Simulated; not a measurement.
The system is ZrPbO3.

```
Pb Zr O
1.0
     4.20893    0.00000    0.00000
     0.00000    4.20893    0.00000
     0.00000    0.00000    4.20893
Pb Zr O
1 1 3
Direct
  0.50000 0.50000 0.50000
  0.00000 0.00000 0.00000
  0.00000 0.50000 0.00000
  0.00000 0.00000 0.50000
  0.50000 0.00000 0.00000
```

The cell is a database's computed one.

Base run:

- Program: an electronic-structure code
- Functional: PBEsol
- Potentials or basis: built-in PAW
- Cutoff: 420 eV (not typed: the program's choice for these potentials)
- k mesh: 6 × 6 × 6
- Occupations: fermi-dirac, width 0.05 eV
- Spin: no spin polarisation

Its results: band gap on the k mesh 2.19 eV, indirect (least direct gap 2.34 eV); pressure -7.4 GPa.

**Question.** The run is repeated on the same cell with these changes: spin from no spin polarisation to spin-orbit coupling, no magnetisation; potential files from those of the base run to others of the same set. What comes out?

**Answer.** Band gap on the k mesh 1.88 eV, indirect (least direct gap 1.99 eV); pressure -7.4 GPa.

Spin-orbit coupling splits the band edges, which narrows the gap.

Caveats: the PAW data sets come from PBE, with cores solved anew for the run's functional, which leaves a small shift of forces and pressure; spin-orbit coupling is left out, which as a rule narrows the gap of such compounds by several tenths of an eV (some runs).

Wall-clock times with 5 atoms in the input: PBEsol band structure, 5.3 s; PBEsol band structure with spin-orbit coupling, 54 s. They ran on 2 threads of Arm Neoverse V1. Launch command: `dft run input.yaml --threads 2 --pin off --max-ram 5632MiB --backend cpu --events-out ev --progress --plain --runs-dir out`. Each time covers all that its run computed. The hosts were shared with other jobs. The program was a development build.
